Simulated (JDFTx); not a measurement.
Sr2SnO4:

```
Sn Sr O
1.0
    -2.01850    2.01850    6.26500
     2.01850   -2.01850    6.26500
     2.01850    2.01850   -6.26500
Sn Sr O
1 2 4
Direct
  0.00000 0.00000 0.00000
  0.64700 0.64700 0.00000
  0.35300 0.35300 0.00000
  0.50000 0.00000 0.50000
  0.00000 0.50000 0.50000
  0.84700 0.84700 0.00000
  0.15300 0.15300 0.00000
```

| Item | Value |
| --- | --- |
| Program | JDFTx 1.7.0 (patched build) |
| Task | relaxation of cell and atoms |
| Functional | PBEsol |
| Potentials or basis | PseudoDojo-SR-PBEsol-0.4.1-standard with smoothed tails |
| Cutoff | 1143 eV |
| Density cutoff | 9143 eV |
| k mesh | 4 × 4 × 4 |
| Occupations | fermi-dirac, width 0.05 eV |
| Spin | no spin polarisation |

At the start: pressure 6.8 GPa; volume 14.59 Å³/atom.

**Question.** How do energy, volume and symmetry change on relaxing?

**Answer.** Over 10 steps the energy falls by 75.1 meV/atom and the volume is 14.78 Å³/atom (+1.3 %); space group I4/mmm (No. 139, to 0.05 Å).

The path:
```
step  energy change (eV)  largest force (eV/Å)  pressure (GPa)  volume (Å³)
   1              0.0000                3.7244            6.77       102.10
   2             -0.2678                2.4435            4.02       102.73
   3             -0.4647                1.0666            1.28       103.37
   4             -0.5166                0.2968            0.07       103.57
   5             -0.5231                0.0491           -0.09       103.49
   6             -0.5244                0.0196            0.00       103.40
   7             -0.5255                0.0276            0.04       103.41
   8             -0.5256                0.0044           -0.09       103.51
   9             -0.5256                0.0054            0.00       103.44
  10             -0.5256                0.0033            0.01       103.43
```

Final structure:
```
CELL_PARAMETERS angstrom
-2.03287 2.03287 6.25694
2.03287 -2.03287 6.25694
2.03287 2.03287 -6.25694
ATOMIC_POSITIONS crystal
Sn 0.00000 0.00000 0.00000
Sr 0.64594 0.64594 0.00000
Sr 0.35406 0.35406 0.00000
O 0.50000 0.00000 0.50000
O 0.00000 0.50000 0.50000
O 0.83509 0.83509 0.00000
O 0.16491 0.16491 0.00000
```

Caveat: the k mesh is coarse (spacing up to 0.55 Å⁻¹), so the values aren't converged.

The PBEsol cell relaxation behind this (7 atoms in its input) took 39 min of wall time on 2 threads of Arm Neoverse V1. Command: `jdftx -c 2 -i Sr2SnO4.in -o Sr2SnO4.out`. The host was shared with other jobs.
